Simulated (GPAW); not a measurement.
Crystal: SiO2.

```xyz
9
Lattice="5.0611 0.0000 0.0000 -2.5305 4.3830 0.0000 0.0000 0.0000 5.5405" Properties=species:S:1:pos:R:3 pbc="T T T"
Si    2.5305    0.0000    0.0000
Si    1.2653    2.1915    1.8468
Si   -1.2653    2.1915    3.6937
O     1.5838    0.9144    0.9234
O     3.4773    0.9144    4.6171
O     0.0000    1.8288    2.7703
O     0.9467    3.4686    0.9234
O    -0.9467    3.4686    4.6171
O     2.5305    2.5542    2.7703
```

The cell comes from a database or a generator and needn't be the stable form of this composition.

```yaml
Program: GPAW 26.7.0
Task: relaxation of cell and atoms
Functional: PBE
Dispersion: D4
Potentials_or_basis: GPAW PAW data sets (gpaw-data 1.2.1)
Cutoff: 800 eV
Basis: pw
k_mesh: 4 × 4 × 3
Occupations: fermi-dirac, width 0.05 eV
Spin: no spin polarisation
```

At the start: pressure 7.3 GPa; volume 13.66 Å³/atom.

Where does the relaxation end?

Over 6 steps the energy falls by 13.5 meV/atom and the volume is 14.15 Å³/atom (+3.6 %); space group P6_222 (No. 180, to 0.05 Å).

The path:
| step | energy change (eV) | largest force (eV/Å) | pressure (GPa) | volume (Å³) |
| --- | --- | --- | --- | --- |
| 1 | 0.0000 | 0.4403 | 7.29 | 122.90 |
| 2 | -0.0307 | 0.3512 | 6.31 | 123.27 |
| 3 | -0.1037 | 0.0925 | 1.60 | 125.20 |
| 4 | -0.1054 | 0.0953 | 1.44 | 125.34 |
| 5 | -0.1211 | 0.0453 | -0.20 | 127.25 |
| 6 | -0.1217 | 0.0128 | -0.10 | 127.33 |

Final structure:
```cif
data_structure
_symmetry_space_group_name_H-M 'P 1'
_symmetry_Int_Tables_number 1
_cell_length_a 5.1192
_cell_length_b 5.1192
_cell_length_c 5.6105
_cell_angle_alpha 90.000
_cell_angle_beta 90.000
_cell_angle_gamma 120.000
_cell_volume 127.33
loop_
_atom_site_label
_atom_site_type_symbol
_atom_site_fract_x
_atom_site_fract_y
_atom_site_fract_z
_atom_site_occupancy
Si1 Si 0.50000 0.00000 0.00000 1
Si2 Si 0.50000 0.50000 0.33333 1
Si3 Si 0.00000 0.50000 0.66667 1
O1 O 0.41347 0.20674 0.16668 1
O2 O 0.79328 0.20674 0.83333 1
O3 O 0.20671 0.41342 0.50000 1
O4 O 0.58653 0.79326 0.16668 1
O5 O 0.20672 0.79326 0.83333 1
O6 O 0.79329 0.58658 0.50000 1
```

Caveat: the k mesh is coarse; the real-space grid changes only in steps as the cell moves.

Time and hardware: the PBE+D4 cell relaxation behind this (9 atoms in its input) took 8.6 min on one thread of Arm Neoverse V2. The host was shared with other jobs.
